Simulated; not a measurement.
**Two runs on ZnNi**

Structure from Materials Project entry mp-429 (possibly hypothetical), not relaxed further. The listed cell was then made from it by scaling, straining or moving an atom.

First run: DFT, r2SCAN, PAW with the program's default frozen-core files, scalar-relativistic.

Command: `dft run input.yaml --threads 1 --pin off --max-ram 2048MiB --backend cpu --events-out ev --progress --plain --runs-dir out` The run took 14 s on 1 thread of Arm Neoverse V1, with other jobs on the host.

```yaml
crystal:
  lattice:
    - [2.6739137347, 0.0, 0.0]
    - [0.0, 2.6739137347, 0.0]
    - [0.0, 0.0, 3.1552130117]
  atoms:
    - { symbol: Zn, position: [0.5, 0.5, 0.5] }
    - { symbol: Ni, position: [0.0, 0.0, 0.0] }
kpoints:
  mp_grid: { grid: [12, 12, 10] }
scf:
  occupations: { method: fermi_dirac, width: 0.03 }
hamiltonian:
  xc: r2scan
  pseudopotentials: { kind: paw }
output:
  forces: true
  stress: true
  eigenvalues: true
  efg: { contact_densities: true }
```

Result: converged; pressure 4.40 GPa; no gap on the k mesh; 8 SCF iterations.

Spin polarisation is left out, and whether a magnetic state lies lower isn't shown here.

A second run of a changed input logged this at its end:

```
Error: YAML parse error: `scf.occupations.method` is required: fixed only where the cell keeps a band gap throughout the run, explicit beside scf.occupations.values (under evaluate: without them), else a smearing such as fermi_dirac (scf.occupations.width is optional; its entry in the input reference gives the default)
```

Problem. What was wrong with the input?

Solution. No occupation method, by this change (others could give a like log):
```diff
@@ -10,5 +10,5 @@
   mp_grid: { grid: [12, 12, 10] }
 scf:
-  occupations: { method: fermi_dirac, width: 0.03 }
+  max_iter: 100
 hamiltonian:
   xc: r2scan
```
